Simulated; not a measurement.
# Sr3V2O8 — ⁸⁷Sr NMR of the central transition

Cell: a Materials Project structure (computed, not necessarily an observed phase), taken as it stands.

```cif
data_Sr3V2O8
_symmetry_space_group_name_H-M 'R-3m:H'
_symmetry_Int_Tables_number 166
_cell_length_a 5.6195
_cell_length_b 5.6195
_cell_length_c 20.1660
_cell_angle_alpha 90.000
_cell_angle_beta 90.000
_cell_angle_gamma 120.000
loop_
_atom_site_label
_atom_site_type_symbol
_atom_site_symmetry_multiplicity
_atom_site_Wyckoff_symbol
_atom_site_fract_x
_atom_site_fract_y
_atom_site_fract_z
Sr1 Sr 6 c 0.0000 0.0000 0.7982
Sr3 Sr 3 a 0.0000 0.0000 0.0000
V V 6 c 0.0000 0.0000 0.5939
O6 O 18 h 0.1664 0.8336 0.5651
O11 O 6 c 0.0000 0.0000 0.3216
```

One atom of each set is listed; the run and its k-mesh use a cell of 13 atoms with edges of 7.46, 7.46, 7.46 Å.

Method: Kohn–Sham DFT, r2SCAN, plane waves and PAW, scalar-relativistic, 500 eV cutoff, Γ-centred 5×5×5 k-points, Fermi–Dirac smearing 0.02 eV.

⁸⁷Sr has I = 9/2 and Q = 305.0 mb (Pyykkö 2018); at 28.2 T its Larmor frequency is ν₀ = 52.2 MHz. Only the quadrupole interaction is simulated: positions count from each site's isotropic chemical shift, and shift anisotropy, dipolar and J coupling are left out.

The Sr sites: Sr1 (2 atoms; 10 O at 2.42–2.87 Å); Sr3 (1 atom; 6 O at 2.61 Å).

Fitted components of the simulated spectrum:

```csv
component,|C_Q| (MHz),η
A,74.5,0.00
B,89.7,0.00
```

(1) Which site most likely gives which component?

## Answers

(1) By the calculation, A is Sr1, B is Sr3. An axis of threefold or higher order runs through Sr1 and Sr3, so V_zz lies along it and η is zero. Like point charges on the first shell alone (each adding as 1/d³) would give the same order.

The largest force is 0.4 eV/Å, so the atoms aren't at the calculated equilibrium and relaxing them would move these values. Without spin–orbit coupling (the program notes it for Sr) the gradients can shift by some per cent, and by up to a factor of two, as the program warns.

The run behind this (13 atoms in its input) needed 48 s of wall time on one thread of Arm Neoverse V2. Command: `dft run input.yaml --threads 1 --pin off --max-ram 2560MiB --backend cpu --events-out ev --progress --plain --runs-dir out`. The host was shared, so the time is rough. The program was a development build.
